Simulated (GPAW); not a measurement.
# HgTe (I-4m2) in GPAW: reference runs

Reference runs on HgTe: the cell as given and a disturbed copy.

Everything below comes from runs of GPAW 26.7.0. Logs are shortened: lines on timing, memory, paths and dates and some standing lists are left out, and cuts for length are marked. The log counts tension as positive stress, the text compression.

## 1. Starting point

The structure is tetragonal, space group I-4m2 (No. 119). Conventional cell: a = 6.091 Å, b = 6.091 Å, c = 3.119 Å, α = 90.00°, β = 90.00°, γ = 90.00°. Hg (site symmetry -4m2) has 2 Hg at 3.12 Å and 4 Te at 3.14 Å as nearest neighbours. Around Te (site symmetry -4m2) lie 2 Te at 3.12 Å and 4 Hg at 3.14 Å.

Measurements of this composition are mostly on another form, of space group No. 216.

## 2. Single point, PBE

run.py

```python
from ase import Atoms
from ase.dft.bandgap import bandgap
from ase.io import write
from ase.units import Bohr, GPa
from gpaw import GPAW, PW
from gpaw.elf import elf_from_dft_calculation

atoms = Atoms(['Hg', 'Te'],
              cell=[[-3.045603, 3.045603, 1.55941],
                    [3.045603, -3.045603, 1.55941],
                    [3.045603, 3.045603, -1.55941]],
              scaled_positions=[[0.75, 0.25, 0.5],
                                [0.0, 0.0, 0.0]],
              pbc=True)

calc = GPAW(mode=PW(600),
            xc='PBE',
            kpts={'size': (10, 10, 10), 'gamma': True},
            occupations={'name': 'fermi-dirac', 'width': 0.05},
            nbands=18,
            convergence={'density': 1e-05, 'energy': 1e-05},
            maxiter=150,
            txt='gpaw.txt')
atoms.calc = calc
energy = atoms.get_potential_energy()
forces = atoms.get_forces()
stress = atoms.get_stress()
calc.write('gs.gpw')
write('result.traj', atoms)
print(f'Energy: {energy:.6f} eV')
print('Forces (eV/A):')
print(forces.round(4))
print('Stress (GPa):', (stress / GPa).round(3))
print('Fermi level:', round(calc.get_fermi_level(), 4), 'eV')
print(f'Gap: {bandgap(calc)[0]:.4f} eV, direct: {bandgap(calc, direct=True)[0]:.4f} eV')

# fields on the real-space grid
write('density.cube', atoms, data=calc.get_pseudo_density() * Bohr**3)
write('potential.cube', atoms, data=calc.get_electrostatic_potential())
write('elf.cube', atoms, data=elf_from_dft_calculation(calc).data)
```

Potentials or basis: GPAW PAW data sets (gpaw-data 1.2.1), pw.

Run with:

```
$ OMP_NUM_THREADS=1 python run.py
```

gpaw.txt:

```text
__  _  _
 | _ |_)|_||  |
 |__||  | ||/\| - 26.7.0

Input parameters:
  mode=PW(ecut=600.0),
  convergence={'density': 1e-05, 'energy': 1e-05},
  kpts=MonkhorstPack(size=(10, 10, 10), gamma=True),
  maxiter=150,
  nbands=18,
  occupations=Occupations(name='fermi-dirac', width=0.05),
  xc=XC(name='PBE')

Diagonalizing LCAO Hamiltonian
Converting LCAO to pw mode

         Hg

       Te

Atoms  # Å, Bohr magnetons
|   | symbol |        x |        y |        z |    initial magnetic moments |
|---|--------|----------|----------|----------|-----------------------------|
| 0 |     Hg | 0.000000 | 3.045603 | 0.779705 | ( 0.0000,  0.0000,  0.0000) |
| 1 |     Te | 0.000000 | 0.000000 | 0.000000 | ( 0.0000,  0.0000,  0.0000) |

Unit cell  # Å
| periodic |         x |         y |         z |  lengths |     angles |
|----------|-----------|-----------|-----------|----------|------------|
|      yes | -3.045603 |  3.045603 |  1.559410 | 4.580737 |  96.655021 |
|      yes |  3.045603 | -3.045603 |  1.559410 | 4.580737 |  96.655021 |
|      yes |  3.045603 |  3.045603 | -1.559410 | 4.580737 | 140.194129 |

Number of symmetries: 8
Symmetry operations  # r_c * U_cc + t_c -> r_c
|   | kind |            matrix            |
|---|------|------------------------------|
| 0 |  σ   |  1, 1, 1,  0, 0,-1,  0,-1, 0 |
| 1 |  E   |  1, 0, 0,  0, 1, 0,  0, 0, 1 |
| 2 |  C2  |  0, 1, 0,  1, 0, 0, -1,-1,-1 |
| 3 |  S4  |  0, 0, 1, -1,-1,-1,  0, 1, 0 |
| 4 |  σ   |  0, 0,-1,  1, 1, 1, -1, 0, 0 |
| 5 |  C2  |  0,-1, 0, -1, 0, 0,  0, 0,-1 |
| 6 |  C2  | -1, 0, 0,  0,-1, 0,  1, 1, 1 |
| 7 |  S4  | -1,-1,-1,  0, 0, 1,  1, 0, 0 |

BZ-sampling:
  Number of BZ points: 1000
  Number of IBZ points: 102

  Monkhorst-Pack size: [10, 10, 10]
  Monkhorst-Pack shift: [0.05, 0.05, 0.05]

K-points  # in reciprocal-cell coordinates
|     |                                coordinates |     weight |
|-----|--------------------------------------------|------------|
|   0 | (  0.00000000,   0.00000000,   0.00000000) | 0.00100000 |
|   1 | (  0.10000000,  -0.10000000,   0.00000000) | 0.00400000 |
|   2 | (  0.10000000,  -0.10000000,   0.10000000) | 0.00400000 |
|   3 | (  0.10000000,   0.00000000,   0.00000000) | 0.00800000 |
|   4 | (  0.10000000,   0.10000000,  -0.10000000) | 0.00200000 |
|   5 | (  0.20000000,  -0.20000000,   0.00000000) | 0.00400000 |
|   6 | (  0.20000000,  -0.20000000,   0.10000000) | 0.00800000 |
|   7 | (  0.20000000,  -0.20000000,   0.20000000) | 0.00400000 |
|   8 | (  0.20000000,  -0.10000000,   0.00000000) | 0.01600000 |
|   9 | (  0.20000000,  -0.10000000,   0.10000000) | 0.00800000 |
| ... |                                            |            |
| 101 | (  0.50000000,   0.50000000,   0.50000000) | 0.00100000 |

Plane wave coefficients: 1946
Cutoff: 600.0 eV

Spin-components: 1 (collinear spins)
Bands:           18
Projectors:      11
Spin-degeneracy: 2
Datatype:        complex128

Parallelization:
  kpt:    1
  domain: 1
  band:   1

Density:
  Valence electrons: 24.0
  Components: 1
  Grid points: [27 27 27]
  Charge: 0.0  # |e|

Potential:
  Grid points: [27 27 27]

species:
  Hg:
    name:    Mercury
    Z:       80.0
    valence: 18
    core:    62
    charge:  0.0  # [|e|]
    compensation charges:
      type: gauss
      rc: 0.41  # [Å]
      lmax: 2
    cutoffs:
      filter: 2.17  # [Å]
      core: 2.06  # [Å]
    projectors
    | kind |    occ | energy [eV] | rcut [Å] |
    |------|--------|-------------|----------|
    |   6s |  2.000 |      -6.783 |    1.307 |
    |   5p |  6.000 |     -66.572 |    1.291 |
    |   6p |  0.000 |      -1.056 |    1.291 |
    |   5d | 10.000 |      -9.891 |    1.302 |
    |    s |        |      20.429 |    1.307 |
    |    d |        |      17.320 |    1.302 |

    Using partial waves for Hg as LCAO basis

  Te:
    name:    Tellurium
    Z:       52.0
    valence: 6
    core:    46
    charge:  0.0  # [|e|]
    compensation charges:
      type: gauss
      rc: 0.36  # [Å]
      lmax: 2
    cutoffs:
      filter: 2.09  # [Å]
      core: 3.17  # [Å]
    projectors
    | kind |    occ | energy [eV] | rcut [Å] |
    |------|--------|-------------|----------|
    |   5s |  2.000 |     -15.089 |    1.180 |
    |   5p |  4.000 |      -5.955 |    1.196 |
    |    s |        |      12.123 |    1.180 |
    |    p |        |      21.256 |    1.196 |
    |    d |        |       0.000 |    1.238 |

    Using partial waves for Te as LCAO basis

Reference energy: -717946.462161  # eV

eigensolver:
  PPCG
  Converge bands: occupied
  niter=2

density mixing:
  MSR1-Mixer
  Pratt-step length: 0.05
  Maximum mixing coefficient: 0.75
  Old densities: 10
  SVD Regularization: 0.005
  Good broyden scale: 1.0
  Trust region scale: 1.0
  Backstep threshold: 4.0
  History deletion threshold: 6.0
  Fourier metric: weight=20.0, sigma=0.015

occupation numbers:
  Fermi-Dirac:
    width: 0.0500  # eV

poisson solver:
  ecut: 4800.0  # eV

xc functional:
  name: PBE with 2 nearest neighbor stencil

convergence criteria:
- Maximum integral of absolute [dens]ity change: 1e-05 electrons / valence electron
- Maximum [total energy] change in last 3 cyles: 1e-05 eV / valence electron
- Maximum integral of absolute [eigenst]ate change: 4e-08 eV^2 / valence electron
maximum number of iterations: 150

SCF iterations
|iter     | |      energy | eigst |  dens |
|---------|-|-------------|-------|-------|
|iter:   1| |   -4.173252 | -0.21 |       |
|iter:   2| |   -4.135933 | -2.22 | -1.51 |
|iter:   3| |   -4.063500 | -2.26 | -1.55 |
|iter:   4| |   -4.077085 | -3.02 | -1.95 |
|iter:   5| |   -4.083589 | -2.98 | -2.28 |
|iter:   6| |   -4.083685 | -4.77 | -3.26 |
|iter:   7| |   -4.083757c| -4.94 | -3.69 |
|iter:   8| |   -4.083761c| -6.44 | -4.24 |
|iter:   9| |   -4.083763c| -6.55 | -4.67 |
|iter:  10| |   -4.083763c| -7.76c| -5.31c|

Converged in 10 steps
Energy contributions relative to reference atoms: (reference = -717946.462161)

Energy contributions:
  Kinetic:          22.522871
  Coulomb:         -18.399764
  Zero:             -2.029060
  External:          0.000000
  Xc:               -6.173142
  Entropy:          -0.009335
  Spinorbit:         0.000000
  ----------------------------
  Free energy:      -4.088430
  Extrapolated:     -4.083763

dipole moment: (-19.855870, -6.171145, -6.663178)  # |e|*Ang

Fermi level: 6.100
Eigenvalues  # (at kpt = [0.000, 0.000, 0.000])
| band index |      eig [eV] | occ [0-2] |
|------------|---------------|-----------|
|          0 |       -57.217 |     2.000 |
|        ... |               |           |
|          4 |        -1.501 |     2.000 |
|          5 |        -0.805 |     2.000 |
|          6 |        -0.731 |     2.000 |
|          7 |        -0.323 |     2.000 |
|          8 |        -0.323 |     2.000 |
|          9 |         2.722 |     2.000 |
|         10 |         3.658 |     2.000 |
|         11 |         3.658 |     2.000 |
|         12 |         9.592 |     0.000 |
|         13 |        10.729 |     0.000 |
|         14 |        12.975 |     0.000 |
|         15 |        12.975 |     0.000 |
|         16 |        15.374 |     0.000 |
|         17 |        16.315 |     0.000 |

No gap
No difference between direct/indirect transitions

Forces  # eV/Ang
|       x |       y |        z |
|---------|---------|----------|
| 0.00000 | 0.00000 | -0.00000 |  # Hg   0
| 0.00000 | 0.00000 |  0.00000 |  # Te   1

Stress tensor  # eV/Ang^3
|         x |         y |         z |
|-----------|-----------|-----------|
|  0.010201 |  0.000000 | -0.000000 |
|  0.000000 |  0.010201 | -0.000000 |
| -0.000000 | -0.000000 | -0.017855 |

# Writing to gs.gpw (mode='')
```

It took 38 s on 1 thread of AMD EPYC 9R45 (Zen 5), shared host; peak memory 0.25 GiB.

What came out:

```
Free energy            : -4.0884 eV
Pressure               : -0.1 GPa
Band gap on the k mesh : none (metal or under the smearing width)
```

Caveat: the program warned that so skewed a cell can give wrong results.

## 3. Single point, PBE (atoms moved at random, drawn with an rms of 0.05 Å)

run.py, as its differences from that of step 2:

```diff
@@ -3,5 +3,4 @@
 from ase.io import write
-from ase.units import Bohr, GPa
+from ase.units import GPa
 from gpaw import GPAW, PW
-from gpaw.elf import elf_from_dft_calculation
 
@@ -11,4 +10,4 @@
                     [3.045603, 3.045603, -1.55941]],
-              scaled_positions=[[0.75, 0.25, 0.5],
-                                [0.0, 0.0, 0.0]],
+              scaled_positions=[[0.758644, 0.254325, 0.504302],
+                                [-0.004947, -0.003037, -0.001752]],
               pbc=True)
@@ -35,6 +34 @@
 print(f'Gap: {bandgap(calc)[0]:.4f} eV, direct: {bandgap(calc, direct=True)[0]:.4f} eV')
-
-# fields on the real-space grid
-write('density.cube', atoms, data=calc.get_pseudo_density() * Bohr**3)
-write('potential.cube', atoms, data=calc.get_electrostatic_potential())
-write('elf.cube', atoms, data=elf_from_dft_calculation(calc).data)
```

Potentials or basis: GPAW PAW data sets (gpaw-data 1.2.1), pw.

Run with:

```
$ OMP_NUM_THREADS=1 python run.py
```

gpaw.txt:

```text
__  _  _
 | _ |_)|_||  |
 |__||  | ||/\| - 26.7.0

Input parameters:
  mode=PW(ecut=600.0),
  convergence={'density': 1e-05, 'energy': 1e-05},
  kpts=MonkhorstPack(size=(10, 10, 10), gamma=True),
  maxiter=150,
  nbands=18,
  occupations=Occupations(name='fermi-dirac', width=0.05),
  xc=XC(name='PBE')

Diagonalizing LCAO Hamiltonian
Converting LCAO to pw mode

         Hg

       Te

Atoms  # Å, Bohr magnetons
|   | symbol |         x |         y |         z |    initial magnetic moments |
|---|--------|-----------|-----------|-----------|-----------------------------|
| 0 |     Hg | -0.000052 |  3.071859 |  0.793220 | ( 0.0000,  0.0000,  0.0000) |
| 1 |     Te |  0.000481 | -0.011153 | -0.009718 | ( 0.0000,  0.0000,  0.0000) |

Unit cell  # Å
| periodic |         x |         y |         z |  lengths |     angles |
|----------|-----------|-----------|-----------|----------|------------|
|      yes | -3.045603 |  3.045603 |  1.559410 | 4.580737 |  96.655021 |
|      yes |  3.045603 | -3.045603 |  1.559410 | 4.580737 |  96.655021 |
|      yes |  3.045603 |  3.045603 | -1.559410 | 4.580737 | 140.194129 |

Number of symmetries: 1
Symmetry operations  # r_c * U_cc + t_c -> r_c
|   | kind |            matrix            |
|---|------|------------------------------|
| 0 |  E   |  1, 0, 0,  0, 1, 0,  0, 0, 1 |

BZ-sampling:
  Number of BZ points: 1000
  Number of IBZ points: 504

  Monkhorst-Pack size: [10, 10, 10]
  Monkhorst-Pack shift: [0.05, 0.05, 0.05]
[... 121 lines left out ...]
- Maximum [total energy] change in last 3 cyles: 1e-05 eV / valence electron
- Maximum integral of absolute [eigenst]ate change: 4e-08 eV^2 / valence electron
maximum number of iterations: 150

SCF iterations
|iter     | |      energy | eigst |  dens |
|---------|-|-------------|-------|-------|
|iter:   1| |   -4.172446 | -0.21 |       |
|iter:   2| |   -4.135110 | -2.22 | -1.51 |
|iter:   3| |   -4.062537 | -2.26 | -1.55 |
|iter:   4| |   -4.076120 | -3.02 | -1.95 |
|iter:   5| |   -4.082625 | -2.98 | -2.28 |
|iter:   6| |   -4.082721 | -4.77 | -3.26 |
|iter:   7| |   -4.082793c| -4.95 | -3.69 |
|iter:   8| |   -4.082798c| -6.37 | -4.24 |
|iter:   9| |   -4.082799c| -6.75 | -4.67 |
|iter:  10| |   -4.082799c| -7.55c| -5.27c|

Converged in 10 steps
Energy contributions relative to reference atoms: (reference = -717946.462161)

Energy contributions:
  Kinetic:          22.554431
  Coulomb:         -18.425731
  Zero:             -2.029329
  External:          0.000000
  Xc:               -6.177504
  Entropy:          -0.009333
  Spinorbit:         0.000000
  ----------------------------
  Free energy:      -4.087465
  Extrapolated:     -4.082799

dipole moment: (6.042920, 19.774085, 6.699917)  # |e|*Ang

Fermi level: 6.101
Eigenvalues  # (at kpt = [0.000, 0.000, 0.000])
| band index |      eig [eV] | occ [0-2] |
|------------|---------------|-----------|
|          0 |       -57.218 |     2.000 |
|        ... |               |           |
|          4 |        -1.502 |     2.000 |
|          5 |        -0.807 |     2.000 |
|          6 |        -0.733 |     2.000 |
|          7 |        -0.324 |     2.000 |
|          8 |        -0.323 |     2.000 |
|          9 |         2.720 |     2.000 |
|         10 |         3.654 |     2.000 |
|         11 |         3.667 |     2.000 |
|         12 |         9.591 |     0.000 |
|         13 |        10.722 |     0.000 |
|         14 |        12.970 |     0.000 |
|         15 |        12.988 |     0.000 |
|         16 |        15.374 |     0.000 |
|         17 |        16.315 |     0.000 |

No gap
No difference between direct/indirect transitions

Forces  # eV/Ang
|        x |        y |        z |
|----------|----------|----------|
|  0.00076 | -0.04899 | -0.00325 |  # Hg   0
| -0.00075 |  0.04900 |  0.00324 |  # Te   1

Stress tensor  # eV/Ang^3
|        x |        y |         z |
|----------|----------|-----------|
| 0.010357 | 0.000001 |  0.000002 |
| 0.000001 | 0.009739 |  0.000102 |
| 0.000002 | 0.000102 | -0.017949 |

# Writing to gs.gpw (mode='')
```

stdout:

```text
<dir> UserWarning: The angles between your unit-cell vectors are 96.7, 96.7 and 140.2 degrees.  Results may be wrong!  Please Niggli-reduce your unit-cell so that the angles are closer to 90 degrees:

  from ase.build import niggli_reduce
  niggli_reduce(atoms)

  warnings.warn(
Energy: -4.082799 eV
Forces (eV/A):
[[ 0.0008 -0.049  -0.0032]
 [-0.0008  0.049   0.0032]]
Stress (GPa): [ 1.659  1.56  -2.876  0.016  0.     0.   ]
Fermi level: 6.1014 eV
Gap: 0.0000 eV, direct: 0.0000 eV
```

Run time: 2.9 min. Hardware: 1 thread of AMD EPYC 9R45 (Zen 5), shared host; peak memory 0.65 GiB.

Results:

* Free energy: -4.0875 eV
* Pressure: -0.1 GPa
* Largest force: 0.049 eV/Å
* Band gap on the k mesh: none (metal or under the smearing width)

Forces in eV/Å, atoms in the order of the input:
```
Hg   0.001 -0.049 -0.003
Te  -0.001  0.049  0.003
```

Levels at points of the mesh, in eV from the Fermi level:
```tsv
k point	band 9	band 10	band 11	band 12	band 13	band 14
(0.00, 0.00, 0.00)	-6.42	-3.38	-2.45	-2.43	3.49	4.62
(0.00, 0.00, 0.50)	-6.38	-6.16	-0.92	1.54	1.97	2.87
(0.00, 0.50, 0.00)	-6.37	-4.55	-1.92	-1.08	-0.07	3.19
(0.00, 0.50, 0.50)	-6.37	-4.57	-1.92	-1.16	-0.13	3.19
(0.50, 0.00, 0.00)	-6.33	-4.57	-1.90	-1.12	-0.15	3.24
(0.50, 0.00, 0.50)	-6.37	-4.55	-1.92	-1.08	-0.07	3.19
(0.50, 0.50, 0.00)	-6.38	-6.16	-0.92	1.54	1.97	2.87
(0.50, 0.50, 0.50)	-6.34	-4.42	-4.33	-4.22	3.15	7.38
```

Caveat: the program warned that so skewed a cell can give wrong results. Spin-orbit coupling is left out, which matters for the levels of Hg, Te.
